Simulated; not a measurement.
# BP (F-43m): a single-point run

Aim: a sound single-point run of BP (F-43m). The structure is shown as the input types it.

Program: an electronic-structure code. Level of theory: DFT PBEsol, scalar-relativistic, plane waves, PAW. These are calculated values, not measurements.

### 1 The system as given

The structure is cubic, space group F-43m (No. 216). Conventional cell: a = 4.520 Å, b = 4.520 Å, c = 4.520 Å, α = 90.00°, β = 90.00°, γ = 90.00°. B (site symmetry -43m) has 4 P at 1.96 Å as nearest neighbours. Around P (site symmetry -43m) lie 4 B at 1.96 Å.

Coordinates:

```cif
data_structure
_symmetry_space_group_name_H-M 'F-43m'
_symmetry_Int_Tables_number 216
_cell_length_a 4.5201
_cell_length_b 4.5201
_cell_length_c 4.5201
_cell_angle_alpha 90.000
_cell_angle_beta 90.000
_cell_angle_gamma 90.000
_cell_volume 92.35
loop_
_atom_site_label
_atom_site_type_symbol
_atom_site_symmetry_multiplicity
_atom_site_Wyckoff_symbol
_atom_site_fract_x
_atom_site_fract_y
_atom_site_fract_z
_atom_site_occupancy
B1 B 4 a 0.00000 0.00000 0.00000 1
P1 P 4 c 0.25000 0.25000 0.25000 1
```

### 2 Running it

Contents of input.yaml:

```yaml
crystal:
  lattice:
    - [0.0, 2.2600546357, 2.2600546357]
    - [2.2600546357, 0.0, 2.2600546357]
    - [2.2600546357, 2.2600546357, 0.0]
  atoms:
    - { symbol: B, position: [0.0, 0.0, 0.0] }
    - { symbol: P, position: [0.75, 0.75, 0.75] }
basis:
  ecutwfc: 420
  ecutrho_ratio: 4
kpoints:
  mp_grid: { grid: [12, 12, 12] }
hamiltonian:
  xc: pbesol
scf:
  occupations: { method: gaussian, width: 5.0 }
  max_iter: 60
output:
  forces: true
  stress: true
```

On the command line:

```bash
> dft run input.yaml --threads 4 --pin off --max-ram 4096MiB --backend cpu --events-out ev --progress --plain --runs-dir out
```

What happens when this is run?

This run ends as converged. It gives a pressure of 17 GPa, which is large; a structure far from rest gives such values too, whatever the setting.

Look at the input: scf.occupations.width is 5.0. Occupations are smeared over electronvolts, wider than many features of the bands.

To check: set scf.occupations.width to 0.05.

Run times: of two timed runs behind this (inputs of 2 atoms), the shorter took 0.74 s of wall time and the longer 0.75 s, on 4 threads (processor not recorded). Among them: PBEsol single point, 0.74 s. The program was a development build.
